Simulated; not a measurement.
## How TiPd stores the work of compression

Theory: DFT PBE, scalar-relativistic, plane waves, PAW. Settings: 420 eV cutoff, 14×14×14 k-mesh, Gaussian smearing of 0.10 eV, no spin polarisation.

Starting point, cell and atoms relaxed:

```
Ti Pd
1.0
     3.17577    0.00000    0.00000
     0.00000    3.17577    0.00000
     0.00000    0.00000    3.17577
Ti Pd
1 1
Direct
  0.50000 0.50000 0.50000
  0.00000 0.00000 0.00000
```

Cell and atoms were relaxed at each target pressure within the start's symmetry (Pm-3m), at zero temperature; other phases can be more stable under pressure. H = E + PV with P the target; E is the free energy at the smearing used, whose derivative the pressure is, per atom and counted from zero pressure.

```
P (GPa) V (Å³/atom) E − E0 (meV) H − H0 (meV)
      0       16.015           0.0           0.0
      2       15.812           1.2         198.6
      5       15.529           7.4         492.0
     10       15.114          26.6         970.0
     20       14.429          89.9        1891.1
     40       13.413         276.4        3625.0
```

Thermodynamics gives dH/dP = V along a relaxed path. Integrate V over P by the trapezoid rule and compare with the computed enthalpies.

With 1 eV/Å³ = 160.22 GPa, each step adds the mean volume times ΔP / 160.22:
```csv
P (GPa),∫V dP (meV),H − H0 (meV),difference (meV)
2,198.6,198.6,0.0
5,492.1,492.0,0.1
10,970.2,970.0,0.2
20,1892.2,1891.1,1.1
40,3629.9,3625.0,4.9
```

V(P) curves upward, so the trapezoid rule runs high; integrating a smooth curve through the same points puts that excess at about 4.8 meV at 40 GPa, against the 4.9 meV found.

At 40 GPa, how much of the enthalpy change is stored energy and how much is the PV term?

E rises by 276 meV/atom and PV is 40 × 13.413 / 160.22 = 3349 meV/atom, so PV makes 92 % of ΔH. So between rival structures at high pressure a small difference in volume can outweigh the difference in energy: 1 % of this volume is worth 33.5 meV/atom at this pressure.

What bulk modulus do the lowest pressures give?

From the pressures that the runs reached, -2.01 GPa (16.234 Å³) and 1.99 GPa (15.812 Å³), B = −ΔP/Δln V = 4.00 / 0.0264 = 151 GPa, a mean over that range.

Cost: 7 of the runs behind this (inputs of 2 atoms) took 14 to 18 s of wall time each (median 16 s), on one thread of Arm Neoverse V1 (where recorded). Of these: PBE cell relaxation, 18 s. Launch command of the longest: `dft run input.yaml --threads 1 --pin off --max-ram 2560MiB --backend cpu --events-out ev --progress --plain --runs-dir out`. Some hosts were shared, so the times are rough. The program was a development build.
